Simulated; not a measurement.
**CaGe₂ under strain**

Theory: DFT PBEsol, scalar-relativistic, plane waves, PAW. Run with 420 eV cutoff, 12×12×10 k-mesh, Gaussian smearing of 0.10 eV, no spin polarisation.

Reference structure (relaxed):

```xyz
3
Lattice="4.0052 0.0000 0.0000 -2.0026 3.4686 0.0000 0.0000 0.0000 4.8553" Properties=species:S:1:pos:R:3 pbc="T T T"
Ca    0.0000    0.0000    0.0000
Ge    2.0026    1.1562    2.9416
Ge    0.0000    2.3124    1.9137
```

Deformation: uniaxial strain along c, with the lengths of a and b and the atoms relaxed and the angles held, all within the symmetry that the strain leaves. Energies are extrapolated to zero smearing.

```tsv
strain (%)	ΔE (meV/atom)	a (Å)	b (Å)	c (Å)
-3.0	3.3	4.032	4.032	4.710
-2.0	1.4	4.023	4.023	4.758
-1.0	0.3	4.014	4.014	4.807
+0.0	0.0	4.005	4.005	4.855
+1.0	0.4	3.998	3.998	4.904
+2.0	1.5	3.990	3.990	4.952
```

(1) What stiffness (1/V) d²E/dε² at zero strain does a cubic fit over all points give?

(2) How does the free axis a answer a small strain?

Results:

(1) A cubic fit gives (1/V) d²E/dε² = 53 GPa at zero strain (Young's modulus along this axis, angles held).

(2) Between the innermost points its strain is -0.21 times the applied one.

Wall time of the runs with 3 atoms in the input, where recorded: PBEsol single point, 7 s; PBEsol cell relaxation (5 runs), 94 s to 2.3 min each. They ran on one thread (processor not recorded). This isn't a like-for-like benchmark. The program was a development build.
